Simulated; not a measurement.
The system is SnSb (Stistaite).

```
CELL_PARAMETERS angstrom
2.15341 1.24327 3.57375
-2.15341 1.24327 3.57375
0.00000 -2.48655 3.57375
ATOMIC_POSITIONS crystal
Sb 0.50000 0.50000 0.50000
Sn 0.00000 0.00000 0.00000
```

```yaml
Program: an electronic-structure code
Task: relaxation of cell and atoms
Functional: PBEsol
Potentials_or_basis: all-electron LAPW, scalar-relativistic
Basis_error_allowed: 0.001 eV/atom
k_mesh: 8 × 8 × 8
Occupations: fermi-dirac, width 0.05 eV
Spin: no spin polarisation
```

At the start: volume 28.70 Å³/atom.

How do energy, volume and symmetry change on relaxing?

Over 4 steps the energy falls by 2.5 meV/atom and the volume is 28.20 Å³/atom (-1.8 %); space group Fm-3m (No. 225, to 0.05 Å).

Step by step:
```tsv
step	energy change (eV)	largest force (eV/Å)	volume (Å³)
1	0.0000	0.0000	57.41
2	-0.0038	0.0000	55.77
3	-0.0050	0.0000	56.39
4	-0.0050	0.0000	56.39
```

Final structure:
```xyz
2
Lattice="2.1520 1.2425 3.5151 -2.1520 1.2425 3.5151 0.0000 -2.4850 3.5151" Properties=species:S:1:pos:R:3 pbc="T T T"
Sb    0.0000    0.0000    5.2726
Sn    0.0000    0.0000    0.0000
```

Time and hardware: the PBEsol cell relaxation behind this (2 atoms in its input) took 22 s of wall time on one thread of AMD EPYC 9R14 (Zen 4), with a peak memory of 0.48 GiB. The host was shared, so the time is rough. The program was a development build.
